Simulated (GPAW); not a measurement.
Input of a GPAW 26.7.0 run:

run.py

```python
from ase import Atoms
from ase.calculators.mixing import SumCalculator
from ase.filters import FrechetCellFilter
from ase.io import write
from ase.optimize import BFGS
from dftd3.ase import DFTD3
from gpaw import GPAW, PW, setup_paths

setup_paths.insert(0, '.')

atoms = Atoms(['Sb', 'Sb'],
              cell=[[2.1542, 1.2437279499, 3.758],
                    [-2.1542, 1.2437279499, 3.758],
                    [0.0, -2.4874558998, 3.758]],
              scaled_positions=[[0.76651, 0.76651, 0.76651],
                                [0.23349, 0.23349, 0.23349]],
              pbc=True)

calc = GPAW(mode=PW(600),
            xc='PBEsol',
            kpts={'size': (6, 6, 6), 'gamma': True},
            occupations={'name': 'fermi-dirac', 'width': 0.05},
            nbands=25,
            convergence={'density': 1e-05, 'forces': 0.0001},
            maxiter=150,
            txt='gpaw.txt')
atoms.calc = SumCalculator([calc, DFTD3(method='pbesol', damping='d3bj')])
opt = BFGS(FrechetCellFilter(atoms), trajectory='relax.traj', logfile='-')
done = opt.run(fmax=0.02, steps=60)
calc.write('gs.gpw')
write('result.traj', atoms)
print('Converged:', done)
print('Cell:', atoms.cell.cellpar().round(4))
print('Volume:', round(atoms.get_volume(), 4))
print(atoms.get_scaled_positions().round(5))
```

Potentials or basis: PAW data sets generated in the run's folder for this functional, pw.

The run is started by

```sh
$ gpaw-setup -f PBEsol Sb
$ OMP_NUM_THREADS=1 python run.py
```

Task: What does it give for the relaxed cell?

Result: a = 4.372 Å, b = 4.372 Å, c = 4.372 Å, α = 58.24°, β = 58.24°, γ = 58.24°.

Task: Predict the dispersion energy per atom.

Result: -0.481 eV.

Task: Estimate the relaxed volume.

Result: 28.35 Å³/atom.

The path:
```
step  energy change (eV)  largest force (eV/Å)  pressure (GPa)  volume (Å³)
   1              0.0000                0.0052           -2.62        60.41
   2             -0.0091                0.0515           -2.06        59.78
   3             -0.0247                0.2404            0.12        57.46
   4             -0.0264                0.2146            0.13        57.35
   5             -0.0329                0.0061            0.12        56.63
   6             -0.0330                0.0178            0.01        56.71
   7             -0.0333                0.0304           -0.11        56.77
   8             -0.0336                0.0334           -0.17        56.80
   9             -0.0338                0.0198           -0.11        56.75
  10             -0.0339                0.0041           -0.03        56.70
```

Caveat: the real-space grid changes only in steps as the cell moves; pairwise dispersion overbinds metals, which lowers pressure and volume. The run has no spin-orbit coupling, so splittings on Sb are missing.

The PBEsol+D3(BJ) cell relaxation behind this (2 atoms in its input) took 3.9 min of wall time on one thread of Arm Neoverse V1. The host was shared, so the time is rough.
